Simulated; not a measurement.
# Ti4O5: densities and their differences

For Ti4O5 at its listed geometry, this session asks how the density differs from that of free atoms, which states sit where, where a hole goes, how the density follows a moved atom, how expansion changes the bonding charge and how the functional moves the density.

Program: an electronic-structure code. Level of theory: DFT PBE, scalar-relativistic, plane waves, PAW. These are calculated values, not measurements.

## (1) The structure to begin with

Symmetry: I4/m, No. 87, tetragonal system. The conventional cell has a = 6.612 Å, b = 6.612 Å, c = 4.151 Å, α = 90.00°, β = 90.00°, γ = 90.00°. Ti (site symmetry m) is surrounded by 6 O at 2.01 to 2.14 Å. O (site symmetry m) has 5 Ti at 2.08 to 2.14 Å as nearest neighbours. O (site symmetry 4/m) is surrounded by 4 Ti at 2.01 Å.

Coordinates:

```cif
data_structure
_symmetry_space_group_name_H-M 'I4/m'
_symmetry_Int_Tables_number 87
_cell_length_a 6.6123
_cell_length_b 6.6123
_cell_length_c 4.1506
_cell_angle_alpha 90.000
_cell_angle_beta 90.000
_cell_angle_gamma 90.000
_cell_volume 181.48
loop_
_atom_site_label
_atom_site_type_symbol
_atom_site_symmetry_multiplicity
_atom_site_Wyckoff_symbol
_atom_site_fract_x
_atom_site_fract_y
_atom_site_fract_z
_atom_site_occupancy
Ti1 Ti 8 h 0.71655 0.10870 0.50000 1
O1 O 8 h 0.31075 0.90887 0.00000 1
O2 O 2 b 0.00000 0.00000 0.50000 1
```

The structure comes from the Materials Project (structure only).

## (2) Self-consistent density

Input file input.yaml:

```yaml
crystal:
  lattice:
    - [0.0, 0.0, 4.1505709582]
    - [-3.3061679222, 3.3061679222, 2.0752854791]
    - [-3.3061679222, -3.3061679222, 2.0752854791]
  atoms:
    - { symbol: Ti, position: [0.21654752, 0.39215, 0.17475497] }
    - { symbol: Ti, position: [0.39130248, 0.82524504, 0.39215] }
    - { symbol: Ti, position: [0.60869752, 0.17475496, 0.60785] }
    - { symbol: Ti, position: [0.78345248, 0.60785, 0.82524503] }
    - { symbol: O, position: [0.31074964, 0.5981205, 0.78038022] }
    - { symbol: O, position: [0.09112985, 0.21961979, 0.59812051] }
    - { symbol: O, position: [0.90887014, 0.78038022, 0.40187949] }
    - { symbol: O, position: [0.68925036, 0.40187949, 0.21961978] }
    - { symbol: O, position: [0.5, 0.0, 0.0] }
basis:
  ecutwfc: 500
  fft_grid_basis: typed
kpoints:
  mp_grid: { grid: [8, 8, 8] }
hamiltonian:
  xc: pbe
scf:
  occupations: { method: gaussian, width: 0.05 }
output:
  forces: true
  stress: true
  eigenvalues: true
  bader: true
  write_density: true
  volumetric_format: npy
  elf: true
```

On the command line:

```
> dft run input.yaml --threads 2 --pin off --max-ram 4096MiB --backend cpu --events-out ev --progress --plain --runs-dir out
```

The log of the run (excerpt; [...] marks lines left out):

```text
Warning: RAYON_NUM_THREADS=2 ignored (pool sized by the plan → 2); use --threads N
[...]
Pseudopotentials: kind: paw
Pseudopotential: Ti, paw, valence charge 12, recommended cutoff 420 eV (normal), Ti.paw
Pseudopotential: O, paw, valence charge 6, recommended cutoff 420 eV (normal), O.paw
Functional definition: PBE
[...]
Crystal: 9 atoms, lattice volume = 90.738 Å³
Basis set: ecut = 500 eV, 2295 PW (Γ), exchange–correlation on 64×80×80 points (8 copies of the dense FFT grid, shifted against one another)
Bands: 48, of which v1, the nominal top of the filled ones, is band 39 counted from 1 (38 counted from 0)
Symmetry: 8 space group operations
Space group: I4/m (ITA 87), of the structure as read, at distance tolerance 4.5e-5 Å
[...]
  atom   7  O     -0.04170793     0.10538756    -0.00000000
  atom   8  O      0.10538756     0.04170793     0.00000000
[...]
--- Stress (GPa, compression-positive) ---
        2.386334       0.000001       0.000000
       -0.000001       2.386334       0.000000
        0.000000       0.000000       3.014147
  P = ⅓ Tr σ = 2.5956 GPa (25.956 kbar)
--- Band table (eV; the first three rows and the last of 78) ---
[...]
--- Bader charges: 9 sites ---
  site symbol  charge [e]  shift [e]
     0     Ti      1.7046     0.0007
     1     Ti      1.7046     0.0007
     2     Ti      1.7046     0.0007
     3     Ti      1.7046     0.0007
     4      O     -1.3741     0.0003
     5      O     -1.3741     0.0003
     6      O     -1.3741     0.0003
     7      O     -1.3741     0.0003
     8      O     -1.3218     0.0015
  estimated error of the sums over rays = 5.0e-4 e
```

Run time: 84 s. Hardware: 2 threads of Arm Neoverse N1, shared host; peak memory 0.58 GiB.

## (3) The fields of the base run

Axes a, b and c in the maps are those of this run's conventional cell (a, b, c = 6.612, 6.612, 4.151 Å).

Density in a lattice plane of the grid's cell (edges 6.61 and 6.61 Å, at 0.000 of the third edge), which holds Ti and O.

Ten even steps from '0' (0.01 e/Å³) to '9' (9.92 e/Å³):
```
000001355300000000000000
000001477310001100000000
000000244200035631000000
000000011000169972000010
100000000000159962001342
100023210000023420002675
100268740000000000002564
000389951001110000000121
000157630013531000000000
000011100025752000111000
000000000013531003675100
012100000001110015998300
146520000000000004786200
157620002432000001232000
124310026995100000000000
001000027996100011000000
000000013653000244200000
000000000110001377410000
000000000000000355310000
000000111100000111100000
```
Columns run along the first of these edges and rows up along the second, over one cell in 24 and 20 even steps from the bottom left corner. Atoms in the plane (fractional): Ti at (0.22, 0.61), Ti at (0.39, 0.22), Ti at (0.61, 0.78), Ti at (0.78, 0.39), O at (0.31, 0.91), O at (0.09, 0.31), O at (0.91, 0.69), O at (0.69, 0.09), O at (0.50, 0.50).

ELF in the same plane.

Ten even steps from ' ' (0.00) to '@' (0.84):
```
      ::**@@@@####@@@@++..  ..::==++++--        
      ::##@@@@====%%@@==..--====::..            
::    ..++%%@@%%%%@@%%::::******##==....::==++==
##--    ..==##%%%%##==..==**....++**..::##@@@@%%
@@**..  ....  ..::::....++##::::**==  ++@@@@%%@@
@@**  --##**++--....::..::++**##**::..##@@++--##
@@==..****--==##==..--==--::..::::..::##@@##**%%
##::::**==  ::**--::##@@@@%%++--::..::++%%@@@@@@
--....****++****..==@@%%##%%@@##--......::==**++
  ..  ..--++++--..**@@**::**@@**..--++++--..  ..
--++**==::......--##@@%%##%%@@==..****++****....
##@@@@@@%%++::..::--++%%@@@@##::--**::  ==**::::
@@%%**##@@##::..::::..::--==--..==##==--****..==
@@##--++@@##..::**##**++::..::....--++**##--  **
@@@@%%@@@@++  ==**::::##++....::::..  ....  ..**
##%%@@@@##::..**++....**==..==##%%%%##==..    --
::==++==::....==##******::::%%@@%%%%@@%%++..    
              ..::====--..==@@%%====@@@@##::    
          --++++==::..  ..++@@@@####@@@@**::    
      ..==##@@@@@@@@**::  ::**@@@@@@@@##==..    
```
Columns run along the first of these edges and rows up along the second, over one cell in 24 and 20 even steps from the bottom left corner. Atoms in the plane (fractional): Ti at (0.22, 0.61), Ti at (0.39, 0.22), Ti at (0.61, 0.78), Ti at (0.78, 0.39), O at (0.31, 0.91), O at (0.09, 0.31), O at (0.91, 0.69), O at (0.69, 0.09), O at (0.50, 0.50).

Both are smooth fields of the valence electrons: close to the nuclei they are not physical.

Maxima of ELF outside the ion cores: 0.84 in the shell around O, 0.6 Å from O.

The reference for the deformation density is the superposition of neutral spherical atoms (taken from a run stopped after its first cycle, not shown).

Deformation density: the crystal less neutral atoms. These are valence pseudo-densities (PAW): inside the atomic spheres they are not the true ones.

Deformation density in a lattice plane of the grid's cell (edges 4.15 and 5.12 Å, at 0.392 of the third edge), which holds Ti and O.

Values in 10⁻³ e/Å³, 12 rows by 10 columns:
```
 -29.61  -22.85   -9.65   -2.53   -1.58  -10.02  -23.36  -30  -40.16  -39.28
 -40.83  -35.38  -14.71   18.11   34.84   10.16  -21.46  -37.58  -42.99  -47.20
  -5.05  -27.77  -26.68    4.69   42.38   29.70  -11.92  -31.10  -19.57    1.61
  74.05   18.16  -24.43  -24.05    0.31    5.32  -15.07  -30.58   -4.89   54.22
  73.14   43.06  -14.03  -43.28  -39.07  -33.12  -36.76  -45.15  -24.58   28.51
  31.08   33.27  -12.67  -45.85  -51.56  -42.03  -41.67  -50.92  -47.47  -16.62
 -20.44   -8.88  -23.58  -41.68  -28.68   13.67   41.99   11.31  -29.36  -40.35
 -16.91  -33.30  -23.20  -21.44   -1.68   81.06  134.66  124.31   59.03  -13.62
 -32.93   73.12  -11.34   38.69   -7.55  118  106.86   38.27  140.82   59.69
 -51.96 -142.18 -170.47 -114.61 -127.12   53.41  156.17   98.21  147.24  112.12
   1.51   -4.96   26.47  -15.77   21.98   -8.80   63.33  117.60  123.95   80.57
  -6.57  -11.20   -5.67  -59.30   -6.47  -10.77   -7.70    9.22   18.09   10.49
```
Columns run along the first of these edges and rows up along the second, over one cell in 10 and 12 even steps from the bottom left corner. Atoms in the plane (fractional): Ti at (0.22, 0.17), O at (0.69, 0.22).

**What does the deformation density say about the bonding?**

O–Ti (2.01 Å): Δρ is +0.03 e/Å³ at the midpoint: little charge gathers at the midpoint. Ti–Ti (2.83 Å): Δρ is about zero at the midpoint. O–Ti (2.08 Å): Δρ is +0.009 e/Å³ at the midpoint, with little build-up between the atoms. Outside the cores the largest gain is 0.17 e/Å³, at the edge of the O core regions, and the largest loss 0.07 e/Å³, at the edge of the Ti core regions. In all about 0.22 e an atom is rearranged against the free atoms. Bader charges: Ti +1.71 and O −1.36 e.

## (4) Densities by energy window

The windows are set from the levels of the base run, in eV from its Fermi level.

Changes to input.yaml since step 2:

```diff
@@ -24,9 +24,26 @@
   occupations: { method: gaussian, width: 0.05 }
+  n_extra_bands: 9
 output:
   forces: true
-  stress: true
+  stress: false
   eigenvalues: true
-  bader: true
-  write_density: true
+  bader: false
+  write_density: false
   volumetric_format: npy
-  elf: true
+  band_densities:
+    - { e_range: [-0.25, 0.25] }
+    - { e_range: [-1.2, 0.0] }
+    - { e_range: [0.0, 1.2] }
+    - { e_range: [-9.1, -4.72] }
+    - { e_range: [-21.77, -20.15] }
+  dos:
+    e_range: [-30, 8]
+    de: 0.02
+    method: { smearing: { sigma: 0.03, scheme: gaussian } }
+    projected: { site_lists: { O: [O], Ti: [Ti] } }
+checkpoint:
+  read: start.run
+  write: ck
+  compress: false
+  write_wavefunctions: false
+  write_every: 100000
```

On the command line:

```
> dft run input.yaml --threads 2 --pin off --max-ram 4096MiB --backend cpu --events-out ev --progress --plain --runs-dir out
```

The log of the run (excerpt; [...] marks lines left out):

```text
Warning: RAYON_NUM_THREADS=2 ignored (pool sized by the plan → 2); use --threads N
scf.n_extra_bands = 9 over 39 filled bands (N_el = 78.0): the run solves 48 bands
[...]
Pseudopotentials: kind: paw
Pseudopotential: Ti, paw, valence charge 12, recommended cutoff 420 eV (normal), Ti.paw
Pseudopotential: O, paw, valence charge 6, recommended cutoff 420 eV (normal), O.paw
Functional definition: PBE
[...]
Crystal: 9 atoms, lattice volume = 90.738 Å³
[...]
--- Band densities, each state counted as filled ---
  window                                       electrons  max residual (eV)  cut levels
  e_range: [-0.25, 0.25]                        2.085938             4.3e-4           0
  e_range: [-1.2, 0]                            3.671875             2.8e-6           0
  e_range: [0, 1.2]                            10.628906             3.4e-4           0
  e_range: [-9.1, -4.72]                       30.000000             2.3e-6           0
  e_range: [-21.77, -20.15]                    10.000000             2.3e-6           0
```

Run time: 44 s. Hardware: 2 threads of Arm Neoverse N1, shared host; peak memory 0.62 GiB.

| window (eV from the Fermi level) | what it holds | electrons a cell | main Löwdin character |
| --- | --- | --- | --- |
| −21.8 to −20.1 eV | a separate group of bands (semicore or deep states) | 10.00 | O 2s (85 %) |
| −9.1 to −4.7 eV | a separate group of bands | 30.00 | O 2p (80 %) and Ti 3d (15 %) |
| −1.2 to 0.0 eV | the filled states just under the Fermi level | 3.67 | Ti 3d (90 %) and O 2p (10 %) |
| −0.25 to +0.25 eV | the states at the Fermi level | 2.09 | Ti 3d (90 %) and O 2p (10 %) |
| 0.0 to +1.2 eV | the empty states just over the Fermi level | 10.63 | Ti 3d (90 %) and O 2p (10 %) |

Density of the states at the Fermi level, scaled to one electron a cell, in a lattice plane of the grid's cell (edges 4.15 and 5.12 Å, at 0.392 of the third edge), which holds Ti and O.

Ten even steps from '0' (1.31 × 10⁻³ per Å³) to '9' (160.66 × 10⁻³ per Å³):
```
00000000000000000000
00000000000000000000
00000000000000000000
00000000000000000000
00000000000000000000
00000000000000000000
00000000000000000000
00000000000000000000
00000000000000000000
00000000000000000000
00000000000000000000
00000000000000000000
01000100000000000000
13322320000011100000
14666641000011110000
01589962000011111000
00379973000000110000
00256665210000000000
00123223210000000000
00011000110000000000
```
Columns run along the first of these edges and rows up along the second, over one cell in 20 and 20 even steps from the bottom left corner. Atoms in the plane (fractional): Ti at (0.22, 0.17), O at (0.69, 0.22).

Löwdin projections on the PAW files' atomic orbitals give Ti 3d (90 %) and O 2p (10 %). In space (atomic cells sized by Bader volumes) the density divides as Ti about 75 % and O about 25 %. It nearly vanishes midway along O–Ti contacts. 

(Part 1 of 2 ends here.)
